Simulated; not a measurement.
## K2SnCl6 — 119Sn Mössbauer parameters

Cell: a computed structure from the Materials Project (it need not be an observed phase), atoms as given.

Space group P2_1/c (No. 14); a = 7.1026, b = 7.1793, c = 12.2564 Å, β = 125.09°.

| site | Wyckoff | site symmetry | x | y | z |
| --- | --- | --- | --- | --- | --- |
| K | 4e | 1 | 0.7385 | 0.4522 | 0.7492 |
| Sn | 2a | -1 | 0.0000 | 0.5000 | 0.5000 |
| Cl7 | 4e | 1 | 0.7748 | 0.7233 | 0.9737 |
| Cl8 | 4e | 1 | 0.6924 | 0.2001 | 0.9687 |
| Cl13 | 4e | 1 | 0.8169 | 0.0036 | 0.7595 |

One atom of each set is listed.

The numbers come from a DFT calculation (r2SCAN, plane waves and PAW, scalar-relativistic, 500 eV cutoff, Γ-centred 5×4×3 k-points, Fermi–Dirac smearing 0.02 eV).

Isomer shifts (against SnO₂) follow from the electron density at the nucleus, δ = α(ρ − ρ₀), with α = 0.093 mm s⁻¹ a₀³ and ρ₀ = 183072.84 a₀⁻³ from a line fitted to 8 measured compounds at this level of theory (rms miss 0.14 mm/s). ΔE_Q = ½eQV_zz(1 + η²/3)^½ with Q = -0.132 b for the 23.9 keV state.

(1) Where do the absorption lines lie?

## Answers

(1) Sn (2 atoms a cell): δ = 0.64, |ΔE_Q| = 0.06 mm/s, a doublet too narrow to resolve, seen as one line at 0.64 mm/s.

Without spin–orbit coupling (the program notes it for Sn) the gradients can shift by some per cent, and by up to a factor of two, as the program warns. With these PAW files V_zz is typically within 2 to 3 % of all-electron values, but misses above 10 % occur on Sn.

Cost: the run behind this (18 atoms in its input) took 3.1 min of wall time on one thread of Arm Neoverse V2. The command was `dft run input.yaml --threads 1 --pin off --max-ram 2560MiB --backend cpu --events-out ev --progress --plain --runs-dir out`. The host was shared, and the program was a development build.
